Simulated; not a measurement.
# Sr2CaTeO6: field gradients at two levels of theory

Cell: a computed structure from the Materials Project (it need not be an observed phase).

```cif
data_Sr2CaTeO6
_symmetry_space_group_name_H-M 'P2_1/c'
_symmetry_Int_Tables_number 14
_cell_length_a 5.8481
_cell_length_b 5.9369
_cell_length_c 10.1429
_cell_angle_alpha 90.000
_cell_angle_beta 124.997
_cell_angle_gamma 90.000
loop_
_atom_site_label
_atom_site_type_symbol
_atom_site_symmetry_multiplicity
_atom_site_Wyckoff_symbol
_atom_site_fract_x
_atom_site_fract_y
_atom_site_fract_z
Sr Sr 4 e 0.7414 0.5388 0.2506
Ca Ca 2 c 0.0000 0.0000 0.5000
Te Te 2 b 0.5000 0.0000 0.0000
O9 O 4 e 0.8081 0.5265 0.7277
O13 O 4 e 0.6405 0.7668 0.4535
O17 O 4 e 0.7277 0.1915 0.9608
```

One atom of each set is listed.

First run. All values are calculated (DFT, PBE, plane waves and PAW, scalar-relativistic, 420 eV cutoff, Γ-centred 4×4×3 k-points, Fermi–Dirac smearing 0.02 eV), not measured.

| site | V_zz (10²¹ V/m²) | η |
| --- | --- | --- |
| Sr | -4.37 | 0.24 |
| Ca | 0.43 | 0.76 |
| Te | -0.56 | 0.67 |
| O9 | 10.55 | 0.06 |
| O13 | 10.51 | 0.15 |
| O17 | 10.38 | 0.13 |

Second run. The same atoms and settings, except that the functional is r2SCAN and the cutoff is 500 eV.

**Question.** Given the first result, estimate the second.

**Answer.** 

| site | V_zz | η | change of V_zz |
| --- | --- | --- | --- |
| Sr | -4.51 | 0.24 | -0.14 |
| Ca | 0.43 | 0.72 | 0.00 |
| Te | -0.68 | 0.74 | -0.12 |
| O9 | 10.80 | 0.06 | +0.25 |
| O13 | 10.76 | 0.15 | +0.25 |
| O17 | 10.64 | 0.14 | +0.26 |

The largest change of V_zz is on O17, from 10.38 to 10.64. In per cent, |V_zz| changes by +3 on Sr, +21 on Te, +2 to +3 on O (all sites that start above 0.5).

Without spin–orbit coupling the gradients at and beside Te can be off by some per cent, at some sites by more.
For the second run: At this cell the principal stresses reach 5 GPa in size with r2SCAN, which can matter for small gradients. The largest force is 0.4 eV/Å, so the atoms aren't at the calculated equilibrium and relaxing them would move these values.

Time and hardware: of two timed runs behind this (inputs of 20 atoms), the shorter needed 34 s of wall time and the longer 68 s, on one thread of Intel Xeon Platinum 8488C (Sapphire Rapids). Launch command: `dft run input.yaml --threads 1 --pin off --max-ram 2560MiB --backend cpu --events-out ev --progress --plain --runs-dir out`. The hosts were shared, and the program was a development build.
